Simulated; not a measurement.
Runs of the program on BaAs2Rh2. It takes space group I4/mmm (No. 139, tetragonal). Conventional cell: a = 4.061 Å, b = 4.061 Å, c = 13.060 Å, α = 90.00°, β = 90.00°, γ = 90.00°. Ba (site symmetry 4/mmm) is surrounded by 8 As at 3.44 Å and 8 Rh at 3.85 Å. Rh (site symmetry -4m2) has 4 As at 2.45 Å as nearest neighbours. As (site symmetry 4mm) is surrounded by 4 Rh at 2.45 Å. The cell is a database's computed one.

| task | level | spin | cell | k mesh | points for each segment of the path | gap on the mesh (eV) | pressure (GPa) | relaxed volume (Å³/atom) | largest force (eV/Å) |
| --- | --- | --- | --- | --- | --- | --- | --- | --- | --- |
| band structure | RPBE | off | as given | 9 × 9 × 9 | 14 | none | 3.9 | - | 0.50 |
| band structure | PBEsol | SOC, no magnetisation | as given | 7 × 7 × 7 | 14 | none | -3.2 | - | 0.02 |
| band structure | PBEsol | off | as given | 9 × 9 × 9 | 14 | none | -3.2 | - | 0.03 |
| band structure | LDA | SOC, no magnetisation | as given | 7 × 7 × 7 | 14 | none | -5.8 | - | (c) |
| relaxation of cell and atoms | PBEsol | off | relaxed | 9 × 9 × 9 | - | - | 0.0 | 20.65 | - |
| relaxation of cell and atoms | LDA | off | relaxed | 9 × 9 × 9 | - | - | 0.0 | (a) | - |
| band structure | LDA | off | as given | 9 × 9 × 9 | 14 | none | -5.8 | - | (b) |
| band structure | PBE | SOC, no magnetisation | as given | 7 × 7 × 7 | 14 | none | 1.5 | - | 0.36 |

Alike in all rows: potentials or basis built-in PAW; cutoff (eV) 420; smearing fermi-dirac 0.05 eV.

**Question.** Fill in the values left out.

**Answer.** (a) 20.14; (b) 0.20; (c) 0.22.

Caveats: the PAW data sets come from PBE, with cores solved anew for the run's functional, which leaves a small shift of forces and pressure (some runs); spin-orbit coupling is left out, which moves the levels of the heavy elements (some runs); the plane-wave basis is chosen anew once the cell has moved, so the energies of steps on either side of that aren't comparable (some runs).

A k mesh can miss the band edges, and rows without SOC leave out spin-orbit coupling on As, Ba, Rh.

A gap of «none» marks a metal or a gap under the smearing width.

Cost: 8 timed runs behind this (inputs of 5 atoms) took 21 s to 3.6 min of wall time each (median 53 s), on 2 threads of Intel Xeon Platinum 8259CL (Skylake/Cascade Lake). Of these: LDA band structure, 21 s; PBEsol band structure, 23 s; PBEsol cell relaxation, 44 s; LDA cell relaxation, 61 s; LDA band structure with spin-orbit coupling, 3.3 min; PBEsol band structure with spin-orbit coupling, 3.6 min. Launch command: `dft run input.yaml --threads 2 --pin off --max-ram 5632MiB --backend cpu --events-out ev --progress --plain --runs-dir out`. The times give a sense of scale, and aren't a controlled comparison. The hosts were shared, and the program was a development build.
